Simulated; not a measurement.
GaSb: energy above lowest point against volume scale

Free energy against uniform scaling of the volume at fixed shape and fractions; periodic cell, basis, potentials, k mesh and filling as listed. The results are calculated, by an electronic-structure code.

The cell before it is scaled or strained (space group I-4m2, No. 119):
```
cell vectors (Å)
  -2.7534     2.7534     1.5907
   2.7534    -2.7534     1.5907
   2.7534     2.7534    -1.5907
atoms (fractions of the cell vectors)
Ga  0.25000  0.75000  0.50000
Sb  0.00000  0.00000  0.00000
```

Settings of every row: functional LDA; dispersion none; potentials all-electron LAPW; k mesh 8x8x8; k shift 0x0x0; occupations fermi dirac; smearing width 0.05 eV; spin none.

Limits: coarse k mesh, up to 40 meV an atom off; minimum outside the range; the cell comes from a prototype or a list of computed structures and needn't be the stable phase.

| row | volume scale | V (Å³/atom) | energy above lowest point (meV/atom) |
| --- | --- | --- | --- |
| 1 | 0.94 | 22.672 | 0 |
| 2 | 0.97 | 23.395 | ? |
| 3 | 1 | 24.119 | 24.5 |
| 4 | 1.03 | 24.842 | 46.4 |
| 5 | 1.06 | 25.566 | 73.4 |

Question: what energy above lowest point should row 2 give?

Worked fit of energy above lowest point. Take u = (V_r/V)^(2/3) − 1 with V_r = 24.48 Å³ an atom, which is twice the finite (Eulerian) strain; such expansions in the strain, on which the Birch-Murnaghan equation of state is built, carry the rest volume and the bulk modulus. The shown rows have u = 0.05248, 0.00995, -0.00974, -0.02852. Least squares give energy above lowest point = 34.73 − 1111.7 × u + 8572 × u² meV/atom; a straight line predicts inner rows, each left out in turn, worse (root mean square 8.5 against 0.054 meV/atom). All shown rows lie on it to the printed digit. The withheld row has u = 0.03068, so the fit gives 34.73 − 1111.7 × (0.03068) + 8572 × (0.03068)² = 8.7 meV/atom.

The calculation gave 8.6 meV/atom. The fit lies 0.1 meV/atom (1.2 % of the value, 0.14 % of the column's range) above it, one unit of the last digit.

Timing: 5 timed runs behind this (inputs of 2 atoms) took 31 to 32 s of wall time each (median 32 s), on one thread of Arm Neoverse V1. The hosts were shared, and the program was a development build.
